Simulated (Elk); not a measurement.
Density of states of NdZn

```yaml
crystal:
  lattice:
    - [3.65700, 0.00000, 0.00000]
    - [0.00000, 3.65700, 0.00000]
    - [0.00000, 0.00000, 3.65700]
  atoms:
    - { symbol: Nd, position: [0.00000, 0.00000, 0.00000] }
    - { symbol: Zn, position: [0.50000, 0.50000, 0.50000] }
```

The cell is COD entry 1538168, as deposited and not checked against the literature; nothing was relaxed.

Where the f shell is localised, expect the real compound to differ from this run without U.

Runs of this kind can end on a higher state of the open shell or of the magnetic order, so this needn't be the ground state of the method.

No spin–orbit coupling, which matters for the heavy atoms here.

The calculation used DFT, PBE, all-electron APW+lo, Dirac cores, scalar-relativistic bands (Elk 11.2.3 with local patches).

Settings: a Γ-centred 8×8×8 k mesh, Fermi–Dirac smearing of 0.0272 eV, R·Kmax = 8 on the mean sphere radius, lmax = 10, spin-polarised from start moments Nd1 up, ending with a cell moment of 3.99 μB; no run of a second program bears this one out, and levels, gaps and moments can depend on Elk's basis and start.

Which of the resolved shells contributes most within 0.3 eV of the Fermi level?

Nd f, with 71 % of all states there; Nd d follows with 8 %.

Where is the centre of the filled Nd f states between -15 eV and the top of the filled states?

-0.35 eV from the Fermi level.

Tabulate the density of states.

States per eV and cell, averaged over 0.4 eV, from -7.4 to 6.6 eV, with energies (bin centres) from the Fermi level; empty bins are left out. The partial columns, the largest 3 alone, are parts inside the muffin-tin spheres by angular momentum, or the part between the spheres (interstitial), summed over atoms of an element and both spins.
```json
{"E (eV)": "-7.4", "spin-up": "0.34", "spin-down": "0.03", "Nd f": "0.00", "Zn d": "0.35", "interstitial": "0.02"}
{"E (eV)": "-7.0", "spin-up": "8.44", "spin-down": "8.26", "Nd f": "0.01", "Zn d": "16.11", "interstitial": "0.51"}
{"E (eV)": "-6.6", "spin-up": "4.20", "spin-down": "4.68", "Nd f": "0.00", "Zn d": "8.57", "interstitial": "0.26"}
{"E (eV)": "-6.2", "spin-up": "0.04", "spin-down": "0.01", "Nd f": "0.00", "Zn d": "0.00", "interstitial": "0.03"}
{"E (eV)": "-5.8", "spin-up": "0.09", "spin-down": "0.04", "Nd f": "0.00", "Zn d": "0.00", "interstitial": "0.07"}
{"E (eV)": "-5.4", "spin-up": "0.13", "spin-down": "0.09", "Nd f": "0.00", "Zn d": "0.00", "interstitial": "0.12"}
{"E (eV)": "-5.0", "spin-up": "0.18", "spin-down": "0.13", "Nd f": "0.00", "Zn d": "0.00", "interstitial": "0.16"}
{"E (eV)": "-4.7", "spin-up": "0.27", "spin-down": "0.19", "Nd f": "0.00", "Zn d": "0.00", "interstitial": "0.23"}
{"E (eV)": "-4.3", "spin-up": "0.66", "spin-down": "0.29", "Nd f": "0.01", "Zn d": "0.02", "interstitial": "0.45"}
{"E (eV)": "-3.9", "spin-up": "0.87", "spin-down": "0.79", "Nd f": "0.01", "Zn d": "0.03", "interstitial": "0.76"}
{"E (eV)": "-3.5", "spin-up": "0.27", "spin-down": "0.78", "Nd f": "0.01", "Zn d": "0.02", "interstitial": "0.47"}
{"E (eV)": "-3.1", "spin-up": "0.07", "spin-down": "0.20", "Nd f": "0.00", "Zn d": "0.00", "interstitial": "0.12"}
{"E (eV)": "-2.7", "spin-up": "0.04", "spin-down": "0.06", "Nd f": "0.00", "Zn d": "0.00", "interstitial": "0.05"}
{"E (eV)": "-2.3", "spin-up": "0.08", "spin-down": "0.02", "Nd f": "0.00", "Zn d": "0.00", "interstitial": "0.06"}
{"E (eV)": "-2.0", "spin-up": "0.23", "spin-down": "0.05", "Nd f": "0.01", "Zn d": "0.00", "interstitial": "0.16"}
{"E (eV)": "-1.6", "spin-up": "0.56", "spin-down": "0.15", "Nd f": "0.03", "Zn d": "0.01", "interstitial": "0.39"}
{"E (eV)": "-1.2", "spin-up": "1.08", "spin-down": "0.40", "Nd f": "0.11", "Zn d": "0.02", "interstitial": "0.77"}
{"E (eV)": "-0.8", "spin-up": "1.37", "spin-down": "0.83", "Nd f": "0.60", "Zn d": "0.02", "interstitial": "0.90"}
{"E (eV)": "-0.4", "spin-up": "4.43", "spin-down": "0.95", "Nd f": "3.64", "Zn d": "0.04", "interstitial": "0.98"}
{"E (eV)": "0.0", "spin-up": "6.58", "spin-down": "0.65", "Nd f": "5.32", "Zn d": "0.05", "interstitial": "1.06"}
{"E (eV)": "0.4", "spin-up": "1.86", "spin-down": "0.70", "Nd f": "1.39", "Zn d": "0.03", "interstitial": "0.62"}
{"E (eV)": "0.7", "spin-up": "4.72", "spin-down": "1.03", "Nd f": "4.21", "Zn d": "0.04", "interstitial": "0.81"}
{"E (eV)": "1.1", "spin-up": "2.68", "spin-down": "0.54", "Nd f": "2.16", "Zn d": "0.02", "interstitial": "0.52"}
{"E (eV)": "1.5", "spin-up": "1.16", "spin-down": "0.93", "Nd f": "0.60", "Zn d": "0.02", "interstitial": "0.67"}
{"E (eV)": "1.9", "spin-up": "1.12", "spin-down": "4.19", "Nd f": "3.02", "Zn d": "0.04", "interstitial": "1.05"}
{"E (eV)": "2.3", "spin-up": "1.11", "spin-down": "7.44", "Nd f": "6.14", "Zn d": "0.03", "interstitial": "1.13"}
{"E (eV)": "2.7", "spin-up": "0.74", "spin-down": "5.10", "Nd f": "4.43", "Zn d": "0.03", "interstitial": "0.67"}
{"E (eV)": "3.1", "spin-up": "0.71", "spin-down": "2.60", "Nd f": "2.09", "Zn d": "0.04", "interstitial": "0.49"}
{"E (eV)": "3.4", "spin-up": "1.04", "spin-down": "1.69", "Nd f": "0.89", "Zn d": "0.06", "interstitial": "0.69"}
{"E (eV)": "3.8", "spin-up": "0.78", "spin-down": "0.87", "Nd f": "0.31", "Zn d": "0.05", "interstitial": "0.49"}
{"E (eV)": "4.2", "spin-up": "0.54", "spin-down": "1.08", "Nd f": "0.18", "Zn d": "0.05", "interstitial": "0.50"}
{"E (eV)": "4.6", "spin-up": "0.47", "spin-down": "0.90", "Nd f": "0.11", "Zn d": "0.05", "interstitial": "0.44"}
{"E (eV)": "5.0", "spin-up": "0.48", "spin-down": "0.60", "Nd f": "0.06", "Zn d": "0.03", "interstitial": "0.35"}
{"E (eV)": "5.4", "spin-up": "0.53", "spin-down": "0.57", "Nd f": "0.06", "Zn d": "0.03", "interstitial": "0.35"}
{"E (eV)": "5.8", "spin-up": "0.78", "spin-down": "0.50", "Nd f": "0.07", "Zn d": "0.02", "interstitial": "0.39"}
{"E (eV)": "6.1", "spin-up": "0.64", "spin-down": "0.50", "Nd f": "0.06", "Zn d": "0.02", "interstitial": "0.33"}
{"E (eV)": "6.5", "spin-up": "0.70", "spin-down": "0.72", "Nd f": "0.07", "Zn d": "0.02", "interstitial": "0.38"}
```

The Elk run behind this (2 atoms in its input) needed 2.3 min on one thread (processor not recorded). Command: `OMP_NUM_THREADS=1 elk`.
